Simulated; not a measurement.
Band gaps in eV at fixed geometries, by all-electron LAPW (scalar-relativistic unless marked SOC). Gaps are the smallest found on the k mesh and a high-symmetry path, without spin polarisation; semilocal functionals give too small gaps, and those under 0.4 eV may close off the mesh.

Geometries are held fixed; prototypes and MP cells needn't be known phases:

LiF: Fm-3m, a = 4.03 Å, b = 4.03 Å, c = 4.03 Å, α = 90.00°, β = 90.00°, γ = 90.00°; Li 4a (0.000 0.000 0.000), F 4b (0.500 0.000 0.000); COD 1010990, reported; 10×10×10 mesh, smearing 0.03 eV
CaO: Fm-3m, a = 4.90 Å, b = 4.90 Å, c = 4.90 Å, α = 90.00°, β = 90.00°, γ = 90.00°; Ca 4a (0.000 0.000 0.000), O 4b (0.500 0.000 0.000); COD 9006719, measured, may be off; 11×11×11 mesh, smearing 0.02 eV
AgCl: Fm-3m, a = 5.55 Å, b = 5.55 Å, c = 5.55 Å, α = 90.00°, β = 90.00°, γ = 90.00°; Ag 4a (0.000 0.000 0.000), Cl 4b (0.500 0.000 0.000); MP-relaxed cell mp-22922; 9×9×9 mesh, smearing 0.01 eV
BeS: Fm-3m, a = 4.63 Å, b = 4.63 Å, c = 4.63 Å, α = 90.00°, β = 90.00°, γ = 90.00°; Be 4a (0.000 0.000 0.000), S 4b (0.500 0.000 0.000); rocksalt type, relaxed by us; 13×13×13 mesh, smearing 0.08 eV
KF: Fm-3m, a = 5.35 Å, b = 5.35 Å, c = 5.35 Å, α = 90.00°, β = 90.00°, γ = 90.00°; K 4a (0.000 0.000 0.000), F 4b (0.500 0.000 0.000); COD 9008652, reported; 9×9×9 mesh, smearing 0.01 eV

```tsv
compound	PBE	LDA	PBEsol	r²SCAN
LiF (Fm-3m)	9.07	?	?	10.06
CaO (Fm-3m)	3.66	?	3.57	4.20
AgCl (Fm-3m)	0.91	?	0.73	1.48
BeS (Fm-3m)	0.97	0.95	0.94	1.33
KF (Fm-3m)	6.17	5.79	6.03	6.82
```

Task: Fill in "LDA" for the row "CaO (Fm-3m)".

Result: 3.50.

Task: Give the missing entry: row "LiF (Fm-3m)", column "PBEsol".

Result: 8.90.

Task: Fill in "LDA" for the row "AgCl (Fm-3m)".

Result: 0.62.

Task: Give the missing entry: row "LiF (Fm-3m)", column "LDA".

Result: 8.82.

Time and hardware: 20 timed runs behind this (inputs of 2 atoms) needed 4.6 to 15 s of wall time each (median 6.7 s), on one thread of various Arm Neoverse and Intel Xeon processors (where recorded). Some hosts were shared, so the times are rough. The program was a development build.
